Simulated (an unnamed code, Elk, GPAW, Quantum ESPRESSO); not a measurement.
# Ta: programs and potentials compared

```
Ta
1.0
     0.00000    2.11000    2.11000
     2.11000    0.00000    2.11000
     2.11000    2.11000    0.00000
Ta
1
Direct
  0.00000 0.00000 0.00000
```

This isn't the form of Ta at room conditions, which is bcc.

Alike in all runs: task equation of state; functional LDA; k mesh 11 × 11 × 11; occupations fermi-dirac, width 0.05 eV; no spin polarisation; no spin-orbit coupling. LDA stands for any of its common fits.

```csv
program and potentials,plane-wave cutoff (eV),notes,equilibrium volume (Å³/atom),bulk modulus (GPa)
"Elk, all-electron APW+lo, large basis",-,-,?,?
"Quantum ESPRESSO, GBRV 1.5 LDA",762,-,17.77,207.1
"unnamed code, all-electron LAPW, scalar-relativistic",-,-,17.76,204.4
"GPAW, the program's PAW data sets (release 1.2.1) made for this functional",600,-,17.75,205.6
```

Q: Estimate from the other rows what the run with Elk, all-electron APW+lo, large basis gave.

A: Equilibrium volume 17.75 Å³/atom; bulk modulus 204.3 GPa. The other rows, which needn't bracket it: equilibrium volume 17.75 to 17.77; bulk modulus 204.4 to 207.1.

The unnamed code was a development build. Quantum ESPRESSO was version 7.5.
